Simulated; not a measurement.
## AlCu: the effect of functional

Crystal: AlCu.

```xyz
2
Lattice="3.0563 0.0000 0.0000 0.0000 3.0563 0.0000 0.0000 0.0000 3.0563" Properties=species:S:1:pos:R:3 pbc="T T T"
Cu    1.5281    1.5281    1.5281
Al    0.0000    0.0000    0.0000
```

The cell comes from a database or a generator and needn't be the stable form of this composition.

The cell isn't the ideal one: volume scaled by 1.06.

Alike in all runs:

| Property | Result |
| --- | --- |
| Program | unnamed code |
| Task | single point |
| Potentials or basis | all-electron LAPW, scalar-relativistic |
| Basis error allowed | 0.001 eV/atom |
| k mesh | 9 × 9 × 9 |
| Occupations | fermi-dirac, width 0.05 eV |
| Spin | no spin polarisation |

```csv
functional,cutoff,pressure (GPa)
LDA,222 eV (chosen from the basis error),?
PBEsol,221 eV (chosen from the basis error),-9.9
r2SCAN,221 eV (chosen from the basis error),-10.3
```

Q: What does the run with functional LDA give?

A: Pressure -13.2 GPa.

Runs at the PBE level aren't shown here.

Wall time of the runs with 2 atoms in the input: PBEsol single point, 6.6 s; LDA single point, 7.2 s; r2SCAN single point, 14 s. They ran on one thread of Intel Xeon at 2.7 GHz. The times give a sense of scale, and aren't a controlled comparison. The hosts were shared, so the times are rough. The program was a development build.
